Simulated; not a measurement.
**Forms of GeF4: one energy to predict**

All numbers below come from DFT PBE, scalar-relativistic, plane waves, PAW. Settings: cutoff 420 eV, Γ-centred meshes spaced at most about 0.3 Å⁻¹, and about 0.25 Å⁻¹ or finer for metals (2π included), Gaussian smearing. No spin polarisation.

Temperature and zero-point effects are left out. Rows are sorted by volume; energies count from the lowest form computed. Coordination counts F atoms around Ge (those within 1.25 times the shortest such distance or 1.15 times the sum of covalent radii; a plus sign parts nearer from farther groups). The table shows 5 of 7 forms computed.

| row | form | source | atoms | coordination | V (Å³/atom) | gap on mesh (eV) | ΔE (meV/atom) |
| --- | --- | --- | --- | --- | --- | --- | --- |
| 1 | Pm-3m | invented | 5 | Ge 6 | 11.1 | 0 | ? |
| 2 | P4/mmm | invented | 5 | Ge 8 | 12.9 | 1.19 | 509 |
| 3 | Cmmm | invented | 5 | Ge 2+4 | 15.9 | 4.72 | 86 |
| 4 | I-43m | COD | 5 | Ge 4 | 19.8 | 5.69 | 0 |
| 5 | P-4m2 | invented | 5 | Ge 4 | 33.0 | 6.20 | 19 |

The cell of row 1:

Space group Pm-3m (No. 221). a = 3.810 Å, b = 3.810 Å, c = 3.810 Å, α = 90.00°, β = 90.00°, γ = 90.00°
| atom | site | symmetry | x | y | z |
| --- | --- | --- | --- | --- | --- |
| Ge | 1b | m-3m | 0.5000 | 0.5000 | 0.5000 |
| F | 3c | 4/mm.m | 0.0000 | 0.5000 | 0.5000 |
| F | 1a | m-3m | 0.0000 | 0.0000 | 0.0000 |

Q: How far above the lowest form does the open row lie?

A: 0.73 eV/atom, which puts it above row 2, the highest in the table. Counting F atoms around Ge, row 1 has Ge 6 and the lowest form (row 4) has Ge 4.

The lowest form is a structure that the Crystallography Open Database (COD) lists.

No dispersion correction is applied, so the spacing and binding between layers, chains or molecules are poorly described (I-43m, P-4m2, Cmmm, P4/mmm), and this can change margins and order among such cells. Kohn–Sham gaps at this level usually fall short of measured ones. The zero gap of Pm-3m may come from the functional, which often closes small gaps. Cells relaxed within their symmetry can be saddle points. Some types were kept out of the candidates beforehand, so the set may lack a known form.

The lowest-energy form has four-coordinate Ge, as expected for GeF4, a molecular solid of tetrahedra. Ge(IV) is small and gains little from bridging fluorines, whereas its heavier group neighbour Sn(IV) adopts octahedral layers in its tetrafluoride. The 2+4 form, at 86 meV/atom, suggests that such bridging is unfavourable here but not prohibitively so.

Coordination number alone does not order the energies, since Pm-3m with Ge 6 lies above P4/mmm with Ge 8. Its cell shows why: corner-sharing octahedra use only three of the four fluorines, and the fourth sits in the cavity with only other fluorines as nearest neighbours. This fluoride gains no Ge–F bond and is repelled by the surrounding anions, which probably also raises its 2p levels and helps close the gap.

The 19 meV/atom between the two tetrahedral forms probably reflects packing rather than a change in Ge–F bonding. Dispersion attraction would be expected to favour the denser I-43m over the very open P-4m2.
